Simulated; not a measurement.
**YbPb: convergence with k mesh**

Input of the first run (k mesh 2 × 2 × 2); the others differ in this setting and in those tied to it:

The input input.yaml:

```yaml
crystal:
  lattice:
    - [3.5956379823, 0.0, 0.0]
    - [0.0, 3.5956379823, 0.0]
    - [0.0, 0.0, 4.443]
  atoms:
    - { symbol: Pb, position: [0.015815, 0.011048, -0.005167] }
    - { symbol: Yb, position: [0.486821, 0.479022, 0.500852], spin: 1.0 }
hamiltonian:
  xc: pbesol
  pseudopotentials: { kind: paw }
magnetization:
  spin_polarized: true
kpoints:
  mp_grid: { grid: [2, 2, 2] }
scf:
  occupations: { method: gaussian, width: 0.1 }
output:
  forces: true
  stress: true
  eigenvalues: true
```

Potentials or basis: built-in PAW.

Launch:

```console
$ dft run input.yaml --threads 2 --pin off --max-ram 5632MiB --backend cpu --events-out ev --progress --plain --runs-dir out
```

The cell isn't the ideal one: atoms moved at random, drawn with an rms of 0.05 Å.

Hardware: 2 threads of Intel(R) Xeon(R) Platinum 8259CL CPU @ 2.50GHz (Skylake/Cascade Lake), with other jobs on the host.

| k mesh | energy less the tightest run, at zero smearing (meV/atom) | pressure (GPa) | largest force (eV/Å) | absolute moment (μB) | SCF cycles | CPU time (s) | peak memory (GiB) |
| --- | --- | --- | --- | --- | --- | --- | --- |
| 2 × 2 × 2 | -342.43 | -3.80 | 0.338 | 0.22 | 16 | 4.6 | 0.38 |
| 3 × 3 × 3 | -124.63 | -0.98 | 0.358 | 0.25 | 15 | 9.8 | 0.41 |
| 4 × 4 × 3 | 87.59 | -1.45 | 0.298 | 0.00 | 13 | 13 | 0.44 |
| 4 × 4 × 4 | 44.53 | -1.77 | 0.313 | 0.00 | 14 | 17 | 0.47 |
| 5 × 5 × 5 | 55.80 | -1.76 | 0.267 | 0.00 | 15 | 35 | 0.51 |
| 7 × 7 × 6 | 3.05 | -1.46 | 0.303 | 0.00 | 13 | 72 | 0.7 |
| 8 × 8 × 7 | -4.09 | -1.74 | 0.306 | 0.00 | 12 | 97 | 0.85 |
| 10 × 10 × 8 | 2.36 | -1.64 | 0.302 | 0.00 | 13 | 190 | 1.2 |
| 12 × 12 × 10 | 0.00 | -1.70 | 0.295 | 0.00 | 12 | 330 | 1.8 |

Against the tightest run, the pressure stays within 0.1 GPa from 8 × 8 × 7 on; the absolute moment stays within 0.02 μB from 4 × 4 × 3 on. Not settled before the last step: the energy (to 1 meV/atom), the largest force (to 0.005 eV/Å). Meshes of other sizes hit other points, so gaps and Fermi surfaces needn't settle smoothly. The tightest run that finished is the yardstick and may itself not be fully converged.

Caveat, for the tightest run too: without U or exact exchange the f levels are misplaced, which can shift volumes; the PAW data sets come from PBE, with cores solved anew for the run's functional, which leaves a small shift of forces and pressure; the starting moments weren't kept. The run has no spin-orbit coupling, so splittings on Pb, Yb are missing.
